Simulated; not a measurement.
Method: DFT PBEsol, scalar-relativistic, plane waves, PAW. All cells share a 420 eV cutoff and Γ-centred k meshes spaced at most 0.3 Å⁻¹ (0.19 for metals, 2π included).

These are static lattice energies at zero pressure. The comparison covers the computed candidates alone. The k mesh leaves about 4 meV/atom of noise in metals. No run is spin-polarised.

15 distinct structures were compared, and only named types are asked about.

(1) Which is lower for Li, the beta-tin or the samarium (9R) structure, and by how much?

(2) Which is lower for Li, the simple hexagonal or the fcc structure, and by how much?

(3) Which is lower for Li, the beta-tungsten (A15) or the hcp structure, and by how much?

## Answers

(1) The samarium (9R) structure, by 74 meV/atom. It takes 20.2 Å³/atom against 20.3.

(2) The fcc structure, by 69 meV/atom. It takes 20.2 Å³/atom against 20.3.

(3) The hcp structure, by 17 meV/atom. It takes 20.2 Å³/atom against 20.2.

Run times: 28 of the runs behind this (PBEsol cell relaxation) needed 2.2 s to 4.6 min of wall time each (median 19 s), on 1 to 4 threads of various AMD EPYC, Arm Neoverse and Intel Xeon processors (where recorded). Some hosts were shared, and the program was a development build.
